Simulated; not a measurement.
A plane-wave DFT run (scalar-relativistic PAW potentials unless the input names others): input and command.

```yaml
crystal:
  lattice:
    - [2.233801728, 1.2896860289, 3.5462916421]
    - [-2.233801728, 1.2896860289, 3.5462916421]
    - [0.0, -2.579372058, 3.5462916421]
  atoms:
    - { symbol: Pb, position: [0.9709093078, 0.9709093078, 0.9709093078] }
    - { symbol: S, position: [0.4846920222, 0.4846920222, 0.4846920222] }
basis:
  ecutwfc: 500
kpoints:
  mp_grid: { grid: [9, 9, 9] }
hamiltonian:
  xc: r2scan
  hubbard: { sites: [{ species: Pb, l: p, u_eff: 20.0 }] }
scf:
  occupations: { method: gaussian, width: 0.02 }
  max_iter: 50
output:
  forces: true
  eigenvalues: true
  stress: true
```

```bash
dft run input.yaml --threads 1 --pin off --max-ram 1331MiB --backend cpu --events-out ev --progress --plain --runs-dir out
```

Abridged log:
```
Basis set: ecut = 500 eV, 1549 PW (Γ), exchange–correlation on 128×128×128 points (64 copies of the dense FFT grid, shifted against one another)
Bands: 14, of which v1, the nominal top of the filled ones, is band 10 counted from 1 (9 counted from 0)
Symmetry: 6 space group operations
k-points: 85 of 729 (time reversal used)
SCF iter   1: F=—  HF=-12818.591799 eV  |F-HF|=—  |Δ(HF+E_count)|=         —  Δρ=5.54e-2  dr2=4.58e0  dr2_τ=1.21e-1  ethr=3.10e-3  ⟨swp⟩=6.2  Hψ=7349  notcnv=0
SCF iter   2: F=—  HF=-12819.071678 eV  |F-HF|=—  |Δ(HF+E_count)|=   4.80e-1  Δρ=1.99e-2  dr2=2.47e-1  dr2_τ=4.04e-2  ethr=3.10e-3  ⟨swp⟩=4.6  Hψ=3386  notcnv=0
SCF iter   3: F=—  HF=-12819.834915 eV  |F-HF|=—  |Δ(HF+E_count)|=   7.63e-1  Δρ=8.46e-3  dr2=7.83e-2  dr2_τ=6.25e-3  ethr=1.23e-3  ⟨swp⟩=4.6  Hψ=3373  notcnv=0
SCF iter   4: F=—  HF=-12820.007191 eV  |F-HF|=—  |Δ(HF+E_count)|=   1.72e-1  Δρ=9.60e-4  dr2=5.30e-4  dr2_τ=4.57e-5  ethr=3.91e-4  ⟨swp⟩=5.2  Hψ=3397  notcnv=0
SCF iter   5: F=—  HF=-12820.007335 eV  |F-HF|=—  |Δ(HF+E_count)|=   1.44e-4  Δρ=3.06e-4  dr2=4.63e-5  dr2_τ=2.91e-6  ethr=2.65e-6  ⟨swp⟩=3.2  Hψ=2769  notcnv=0
SCF iter   6: F=—  HF=-12820.007364 eV  |F-HF|=—  |Δ(HF+E_count)|=   2.88e-5  Δρ=6.03e-5  dr2=3.24e-6  dr2_τ=1.93e-7  ethr=2.32e-7  ⟨swp⟩=2.0  Hψ=2066  notcnv=0
SCF iter   7: F=—  HF=-12820.007365 eV  |F-HF|=—  |Δ(HF+E_count)|=   9.56e-7  Δρ=1.26e-5  dr2=1.10e-7  dr2_τ=6.54e-9  ethr=1.62e-8  ⟨swp⟩=2.0  Hψ=2040  notcnv=0
SCF iter   8: F=-12820.007365 eV  HF=-12820.007365 eV  |F-HF|=1.63e-9  |Δ(HF+E_count)|=   5.85e-8  Δρ=3.40e-6  dr2=1.38e-8  dr2_τ=4.54e-10  ethr=5.00e-10  ⟨swp⟩=9.3  Hψ=8003  notcnv=0
SCF 1 converged in 8 iterations: F = -12820.007365 eV  dr2 = 1.38e-8
SCF converged after 8 iterations
Free energy (F): -12820.007365 eV
Harris-Foulkes:  -12820.007365 eV  (|F-HF|=1.63e-9)
Internal energy: -12820.007365 eV  (E = F + TS)
E sigma→0 (E₀):  -12820.007365 eV
Fermi energy:    9.049891 eV
--- Forces (eV/Å), atoms counted from 1 ---
  atom   1  Pb     0.00000000     0.00000000     0.30390655
  atom   2  S      0.00000000     0.00000000    -0.30395763
--- Stress (GPa, compression-positive) ---
        8.789767       0.000000       0.000000
        0.000000       8.789767       0.000000
        0.000000       0.000000       9.236712
  P = ⅓ Tr σ = 8.9387 GPa (89.387 kbar)
Occupation matrices written to <dir>
```

Q: What is wrong with this input?

A: The fault is an enormous or negative U (hamiltonian.hubbard: not typed → {"sites": [{"species": "Pb", "l": "p", "u_eff": 20.0}]}, the first being the value of the sound run). Setting it back cures it. The run converged all the same, with an energy at zero smearing 3.9 eV/atom above the reference's (the Hamiltonian itself differs), pressure 8.94 GPa, largest force 0.304 eV/Å, gap on the mesh 3.92 eV, so convergence alone doesn't show that an input is right. A reference run from the same start on usual settings converged with pressure -5.78 GPa, largest force 0.092 eV/Å, gap on the mesh 1.22 eV.

Of two timed runs behind this (inputs of 2 atoms), the shorter needed 34 s of wall time and the longer 46 s, on one thread (processor not recorded). Of these: r2SCAN single point, 34 s. The program was a development build.
